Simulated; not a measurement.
LuSb:

```xyz
2
Lattice="0.0000 3.0393 3.0393 3.0393 0.0000 3.0393 3.0393 3.0393 0.0000" Properties=species:S:1:pos:R:3 pbc="T T T"
Lu    0.0000    0.0000    0.0000
Sb    3.0393    3.0393    3.0393
```

The cell is a database's computed one.

Base run:

| Item | Value |
| --- | --- |
| Program | unnamed code |
| Functional | PBE |
| Potentials or basis | all-electron LAPW, scalar-relativistic |
| Cutoff | 221 eV (chosen from the basis error) |
| Basis error allowed | 0.001 eV/atom |
| k mesh | 8 × 8 × 8 |
| Occupations | gaussian, width 0.018 eV |
| Spin | no spin polarisation |

Its results: pressure 0.5 GPa.

The run is repeated on the same cell with these changes: functional from PBE to revPBE; occupations from gaussian, width 0.018 eV to fermi-dirac, width 0.05 eV. What comes out?

Pressure 1.9 GPa.

Time and hardware: of two timed runs behind this (inputs of 2 atoms), the shorter needed 12 s of wall time and the longer 21 s, on one thread of Arm Neoverse V2. The hosts were shared, so the times are rough. The program was a development build.
